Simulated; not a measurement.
CuF2 under changes of volume

One of the cells (27.714 Å³/atom); the others are scaled copies at fixed shape and fractional positions:

```
CELL_PARAMETERS angstrom
-1.86640 1.86640 5.96693
1.86640 -1.86640 5.96693
1.86640 1.86640 -5.96693
ATOMIC_POSITIONS crystal
Cu 0.00000 0.00000 0.00000
F 0.00000 0.50000 0.50000
F 0.50000 0.00000 0.50000
```

The cell comes from a database or a generator and needn't be the stable form of this composition.

| Quantity | Value |
| --- | --- |
| Program | unnamed code |
| Functional | r2SCAN |
| Potentials or basis | all-electron LAPW, scalar-relativistic |
| Cutoff | 459 eV (chosen from the basis error) |
| Basis error allowed | 0.002 eV/atom |
| k mesh | 10 × 10 × 10 |
| Occupations | fermi-dirac, width 0.05 eV |
| Spin | no spin polarisation |

```tsv
volume (Å³/atom)	energy over the lowest point (meV/atom)	pressure (GPa)
26.051	5.28	1.9
26.605	0.79	0.8
27.160	0.00	-0.3
27.714	2.53	-1.2
28.268	?	?
28.823	16.07	-2.7
29.377	26.49	-3.3
```

Task: What does the run at 28.268 Å³/atom give?

Result: Energy over the lowest point 7.98 meV/atom; pressure -2.0 GPa.

Worked out: A Birch-Murnaghan fit of order 3 (a polynomial in V^(-2/3)) to the other rows has its minimum at 27.01 Å³/atom with B0 = V·E''(V) = 48 GPa and B' = 4.6 at fixed shape and positions, which overstates the stiffness. It gives 7.98 meV/atom at 28.268 Å³/atom, against the run's 7.98, and -dE/dV = -2.0 GPa, against -2.0.

Energies are extrapolated to zero smearing.

Caveats: an odd number of electrons without spin polarisation forces a metal; a magnetic or distorted state may lie lower; the run has no spin polarisation.

Run times: 7 timed runs behind this (r2SCAN single point; inputs of 3 atoms) needed 44 to 45 s of wall time each (median 44 s), on 2 threads of Arm Neoverse V2. Launch command: `dft run input.yaml --threads 2 --pin off --max-ram 8192MiB --backend cpu --events-out ev --progress --plain --runs-dir out`. The hosts were shared, so the times are rough. The program was a development build.
